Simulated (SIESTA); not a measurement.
The system is SnSb (Stistaite).

```
Sb Sn
1.0
     2.15341    1.24327    3.57375
    -2.15341    1.24327    3.57375
     0.00000   -2.48655    3.57375
Sb Sn
1 1
Direct
  0.50000 0.50000 0.50000
  0.00000 0.00000 0.00000
```

- Program: SIESTA 5.4.2
- Task: relaxation of cell and atoms
- Functional: RPBE
- Potentials or basis: PseudoDojo 0.4 standard (PBE files)
- Basis: DZP (energy shift 0.002 Ry)
- Grid cutoff: 500 Ry
- Energy shift: 0.002 Ry
- k mesh: 8 × 8 × 8
- Occupations: fermi-dirac, width 0.05 eV
- Spin: no spin polarisation

At the start: pressure 4.6 GPa; volume 28.70 Å³/atom.

Question: Where does the relaxation end?

Answer: Over 10 steps the energy falls by 34.2 meV/atom and the volume is 31.28 Å³/atom (+9.0 %); space group Fm-3m (No. 225, to 0.05 Å).

Step by step:
```csv
step,energy change (eV),largest force (eV/Å),pressure (GPa),volume (Å³)
1,0.0000,0.0000,4.59,57.41
2,-0.0065,0.0000,4.34,57.64
3,-0.0673,0.0000,0.32,62.12
4,-0.0674,0.0000,-0.24,62.94
5,-0.0612,0.0000,1.27,60.84
6,-0.0581,0.0000,1.58,60.49
7,-0.0523,0.0000,2.10,59.93
8,-0.0681,0.0000,0.28,62.18
9,-0.0682,0.0000,-0.16,62.81
10,-0.0684,0.0000,0.02,62.56
```

Final structure:
```cif
data_structure
_symmetry_space_group_name_H-M 'P 1'
_symmetry_Int_Tables_number 1
_cell_length_a 4.4586
_cell_length_b 4.4586
_cell_length_c 4.4586
_cell_angle_alpha 59.922
_cell_angle_beta 59.922
_cell_angle_gamma 59.922
_cell_volume 62.56
loop_
_atom_site_label
_atom_site_type_symbol
_atom_site_fract_x
_atom_site_fract_y
_atom_site_fract_z
_atom_site_occupancy
Sb1 Sb 0.50000 0.50000 0.50000 1
Sn1 Sn 0.00000 0.00000 0.00000 1
```

Caveat: semicore shells carry a single zeta, which can move pressures by several GPa and volumes by a few percent; the potentials were made for another functional, which shifts forces and pressure; the basis of atomic orbitals isn't converged, which shifts pressures, moduli and gaps.

Run time: the RPBE cell relaxation behind this (2 atoms in its input) took 4.1 min of wall time on one thread of Arm Neoverse V2. The command was `siesta < SnSb.fdf > SnSb.out 2>&1`. The host was shared with other jobs.
